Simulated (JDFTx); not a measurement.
# GaAs (P6_3mc) in JDFTx: single point with BLYP

Aim: the single point of GaAs with BLYP.

Everything below comes from runs of JDFTx 1.7.0 (patched build). Logs are shortened: lines on timing, memory, paths and dates and some standing lists are left out, and cuts for length are marked. The log counts tension as positive stress, the text compression.

### Step 1. The structure

It takes space group P6_3mc (No. 186, hexagonal). Conventional cell: a = 3.994 Å, b = 3.994 Å, c = 6.586 Å, α = 90.00°, β = 90.00°, γ = 120.00°. As (site symmetry 3m) has 4 Ga at 2.45 to 2.46 Å as nearest neighbours. Ga (site symmetry 3m) has 4 As at 2.45 to 2.46 Å as nearest neighbours.

Measurements of this composition are mostly on another form, of space group No. 216.

### Step 2. Single point, BLYP

Contents of GaAs.in:

```
lattice Hexagonal 7.5467921916 12.4459425960
coords-type Lattice
ion As     0.6666666667     0.3333333333     0.8740159000 1
ion As     0.3333333333     0.6666666667     0.3740159000 1
ion Ga     0.6666666667     0.3333333333     0.4999841000 1
ion Ga     0.3333333333     0.6666666667     0.9999841000 1

ion-species pseudo/As.upf
ion-species pseudo/Ga.upf
elec-cutoff 42 336
elec-ex-corr gga-x-b88 gga-c-lyp
kpoint-folding 3 3 2
elec-smearing Fermi 0.0018374661
elec-n-bands 37
electronic-SCF nIterations 100 energyDiffThreshold 1e-09
electronic-minimize nIterations 30 energyDiffThreshold 1e-7
converge-empty-states yes
forces-output-coords Cartesian

dump-name run.$VAR
dump End Ecomponents EigStats BandEigs Kpoints Forces Stress ElecDensity Dtot KEdensity
```

Potentials or basis: PseudoDojo-SR-PBE-0.5-standard with smoothed tails.

Command:

```bash
> jdftx -c 1 -i GaAs.in -o GaAs.out
```

Log:

```text
*************** JDFTx 1.7.0 (patched build) ***************

Input parsed successfully to the following command list (including defaults):
[... the input with its defaults ...]

---------- Setting up symmetries ----------

Found 24 point-group symmetries of the bravais lattice
Found 12 space-group symmetries with basis
Applied RMS atom displacement 4.35714e-10 bohrs to make symmetries exact.

---------- Initializing the Grid ----------
R =
[      7.54679      -3.7734            0  ]
[            0      6.53571            0  ]
[            0            0      12.4459  ]
unit cell volume = 613.88
G =
[   0.832564   0.480681         -0  ]
[          0   0.961362          0  ]
[          0         -0   0.504838  ]
Minimum fftbox size, Smin = [  64  64  104  ]
Chosen fftbox size, S = [  64  64  108  ]

---------- Initializing tighter grid for wavefunction operations ----------
R =
[      7.54679      -3.7734            0  ]
[            0      6.53571            0  ]
[            0            0      12.4459  ]
unit cell volume = 613.88
G =
[   0.832564   0.480681         -0  ]
[          0   0.961362          0  ]
[          0         -0   0.504838  ]
Minimum fftbox size, Smin = [  48  48  76  ]
Chosen fftbox size, S = [  48  48  80  ]

---------- Exchange Correlation functional ----------
Initialized LibXC exchange functional 'Becke 88'
Initialized LibXC correlation functional 'Lee, Yang & Parr'

---------- Setting up pseudopotentials ----------
Width of ionic core gaussian charges (only for fluid interactions / plotting) set to 0

Reading pseudopotential file 'pseudo/As.upf':
  'As' pseudopotential, 'PBE' functional
  Generated using ONCVPSP code by D. R. Hamann
  15 valence electrons, 3 orbitals, 6 projectors, 1001 radial grid points, with lMax = 2
    3D    l: 2   occupation: 10.0   eigenvalue: -1.493697
    4S    l: 0   occupation:  2.0   eigenvalue: -0.532653
    4P    l: 1   occupation:  3.0   eigenvalue: -0.190913
  Core radius for overlap checks: 1.74 bohrs.

Reading pseudopotential file 'pseudo/Ga.upf':
  'Ga' pseudopotential, 'PBE' functional
  Generated using ONCVPSP code by D. R. Hamann
  13 valence electrons, 3 orbitals, 6 projectors, 1001 radial grid points, with lMax = 2
    3D    l: 2   occupation: 10.0   eigenvalue: -0.703915
    4S    l: 0   occupation:  2.0   eigenvalue: -0.328859
    4P    l: 1   occupation:  1.0   eigenvalue: -0.094784
  Core radius for overlap checks: 1.84 bohrs.

Initialized 2 species with 4 total atoms.

Folded 1 k-points by 3x3x2 to 18 k-points.

---------- Setting up k-points, bands, fillings ----------
Reduced to 6 k-points under symmetry.
Computing the number of bands and number of electrons
Calculating initial fillings.
nElectrons:  56.000000   nBands: 37   nStates: 6

----- Setting up reduced wavefunction bases (one per k-point) -----
average nbasis = 7980.056 , ideal nbasis = 7980.887

---------- Setting up ewald sum ----------
Optimum gaussian width for ewald sums = 2.691087 bohr.
Real space sum over 1089 unit cells with max indices [  5  5  4  ]
Reciprocal space sum over 2873 terms with max indices [  6  6  8  ]

---------- Allocating electronic variables ----------
Initializing wave functions:  linear combination of atomic orbitals
Note: number of bands (37) exceeds available atomic orbitals (36)
As pseudo-atom occupations:   s ( 2 )  p ( 3 )  d ( 10 )
Ga pseudo-atom occupations:   s ( 2 )  p ( 1 )  d ( 10 )
	FillingsUpdate:  mu: +0.353514698  nElectrons: 56.000000
LCAOMinimize: Iter:   0  F: -325.6204502513917873  |grad|_K:  2.570e-03  alpha:  1.000e+00
	FillingsUpdate:  mu: +0.345178909  nElectrons: 56.000000
LCAOMinimize: Iter:   1  F: -325.6346701932906740  |grad|_K:  6.683e-05  alpha:  5.036e-01  linmin: -1.982e-01  cgtest:  8.408e-01
LCAOMinimize: Encountered beta<0, resetting CG.
	FillingsUpdate:  mu: +0.345009865  nElectrons: 56.000000
LCAOMinimize: Iter:   2  F: -325.6346808554543486  |grad|_K:  1.469e-05  alpha:  5.813e-01  linmin: -9.024e-05  cgtest:  4.602e-03
	FillingsUpdate:  mu: +0.345054049  nElectrons: 56.000000
LCAOMinimize: Iter:   3  F: -325.6346815548509994  |grad|_K:  1.919e-06  alpha:  7.884e-01  linmin: -7.739e-04  cgtest:  5.434e-03
	FillingsUpdate:  mu: +0.345052368  nElectrons: 56.000000
LCAOMinimize: Iter:   4  F: -325.6346815673364290  |grad|_K:  1.474e-07  alpha:  8.238e-01  linmin:  2.021e-05  cgtest: -2.755e-02
LCAOMinimize: Converged (|Delta F|<1.000000e-06 for 2 iters).

-------- Electronic minimization -----------
Will mix electronic density at each iteration.
	FillingsUpdate:  mu: +0.345052368  nElectrons: 56.000000
	FillingsUpdate:  mu: +0.333812337  nElectrons: 56.000000
SCF: Cycle:  0   F: -325.728327919171306   dF: -9.365e-02   |Residual|: 8.461e-02   |deigs|: 7.974e-02
	FillingsUpdate:  mu: +0.337178141  nElectrons: 56.000000
SCF: Cycle:  1   F: -325.730669603088188   dF: -2.342e-03   |Residual|: 4.767e-02   |deigs|: 5.044e-03
	FillingsUpdate:  mu: +0.342936234  nElectrons: 56.000000
SCF: Cycle:  2   F: -325.731296374462090   dF: -6.268e-04   |Residual|: 1.124e-02   |deigs|: 5.019e-03
	FillingsUpdate:  mu: +0.343154266  nElectrons: 56.000000
SCF: Cycle:  3   F: -325.731324976764540   dF: -2.860e-05   |Residual|: 5.013e-03   |deigs|: 1.290e-03
	FillingsUpdate:  mu: +0.344144166  nElectrons: 56.000000
SCF: Cycle:  4   F: -325.731338879217560   dF: -1.390e-05   |Residual|: 1.748e-03   |deigs|: 1.510e-03
	FillingsUpdate:  mu: +0.344081871  nElectrons: 56.000000
SCF: Cycle:  5   F: -325.731340170879719   dF: -1.292e-06   |Residual|: 7.464e-04   |deigs|: 2.580e-04
	FillingsUpdate:  mu: +0.344162068  nElectrons: 56.000000
SCF: Cycle:  6   F: -325.731340490333025   dF: -3.195e-07   |Residual|: 4.168e-04   |deigs|: 6.075e-05
	FillingsUpdate:  mu: +0.344172002  nElectrons: 56.000000
SCF: Cycle:  7   F: -325.731340559933813   dF: -6.960e-08   |Residual|: 2.070e-04   |deigs|: 4.357e-05
	FillingsUpdate:  mu: +0.344180073  nElectrons: 56.000000
SCF: Cycle:  8   F: -325.731340588532191   dF: -2.860e-08   |Residual|: 6.573e-05   |deigs|: 3.854e-05
	FillingsUpdate:  mu: +0.344179294  nElectrons: 56.000000
SCF: Cycle:  9   F: -325.731340596595601   dF: -8.063e-09   |Residual|: 2.798e-05   |deigs|: 1.593e-05
	FillingsUpdate:  mu: +0.344179352  nElectrons: 56.000000
SCF: Cycle: 10   F: -325.731340599045097   dF: -2.449e-09   |Residual|: 1.824e-05   |deigs|: 1.153e-05
	FillingsUpdate:  mu: +0.344178053  nElectrons: 56.000000
SCF: Cycle: 11   F: -325.731340599976761   dF: -9.317e-10   |Residual|: 1.646e-05   |deigs|: 1.190e-05
	FillingsUpdate:  mu: +0.344178385  nElectrons: 56.000000
SCF: Cycle: 12   F: -325.731340600294345   dF: -3.176e-10   |Residual|: 5.683e-06   |deigs|: 8.326e-06
SCF: Converged (|Delta E|<1.000000e-09 for 2 iters).

Setting wave functions to eigenvectors of Hamiltonian
Converging empty states (this may take a while): |deigs|: 2.111e-05
WARNING: the partial cores' own exchange and correlation, taken off the total, pulls at atoms by up to 4.8e-04 Eh/a0
   and adds -0.068 GPa to the pressure: cores overlap, or the grid is coarse for them. See exc-core.

# Stress tensor in Cartesian coordinates [Eh/a0^3]:
[ -0.000248218            0            0  ]
[            0 -0.000248218            0  ]
[            0            0 -0.000161181  ]

# Ionic positions in lattice coordinates:
ion As   0.666666666666667   0.333333333333333   0.874015900000000 1
ion As   0.333333333333333   0.666666666666667   0.374015900000000 1
ion Ga   0.666666666666667   0.333333333333333   0.499984100000000 1
ion Ga   0.333333333333333   0.666666666666667   0.999984100000000 1

# Forces in Cartesian coordinates:
force As   0.000000000000000  -0.000000000000000  -0.002179718638595 1
force As   0.000000000000000  -0.000000000000000  -0.002179718638595 1
force Ga  -0.000000000000000  -0.000000000000000   0.001696368190666 1
force Ga   0.000000000000000   0.000000000000000   0.001696368190666 1

# Energy components:
   Eewald =     -197.6432457536534457
       EH =      115.5186608809869711
     Eloc =     -290.4394033798420196
      Enl =     -180.1248016995913588
      Exc =      -88.8452488605124699
 Exc_core =       38.8153534072576534
       KE =      276.9874976143101435
-------------------------------------
     Etot =     -325.7311877910444196
       TS =        0.0001528092499330
-------------------------------------
        F =     -325.7313406002943452

IonicMinimize: Iter:   0  F: -325.731340600294345  |grad|_K:  1.119e-03
IonicMinimize: None of the convergence criteria satisfied after 0 iterations.

#--- Lowdin population analysis ---
# oxidation-state As -0.063 -0.063
# oxidation-state Ga +0.105 +0.105

Dumping 'run.eigStats' ...
	eMin: -0.948003 at state 0 ( [ +0.000000 +0.000000 +0.000000 ] spin 0 )
	HOMO: +0.338818 at state 0 ( [ +0.000000 +0.000000 +0.000000 ] spin 0 )
	mu  : +0.344179
	LUMO: +0.348138 at state 0 ( [ +0.000000 +0.000000 +0.000000 ] spin 0 )
	eMax: +0.674354 at state 3 ( [ +0.000000 +0.333333 +0.500000 ] spin 0 )
	HOMO-LUMO gap: +0.009320
	Optical gap  : +0.009320 at state 0 ( [ +0.000000 +0.000000 +0.000000 ] spin 0 )
Done!
```

It took 1.8 min on 1 thread of Arm Neoverse V1, shared host; peak memory 0.21 GiB.

What came out:

```yaml
Free_energy: -8863.6013 eV
Pressure: 6.4 GPa
Band_gap_on_the_k_mesh: 0.25 eV, direct
Loewdin_charges: As -0.06; Ga +0.10 e
```

Caveat: the k mesh is coarse (spacing up to 0.61 Å⁻¹), so the values aren't converged; the cores' own exchange energy is taken off the total, which shifts forces and pressure where cores overlap; the potentials were made for another functional, which shifts forces and pressure.
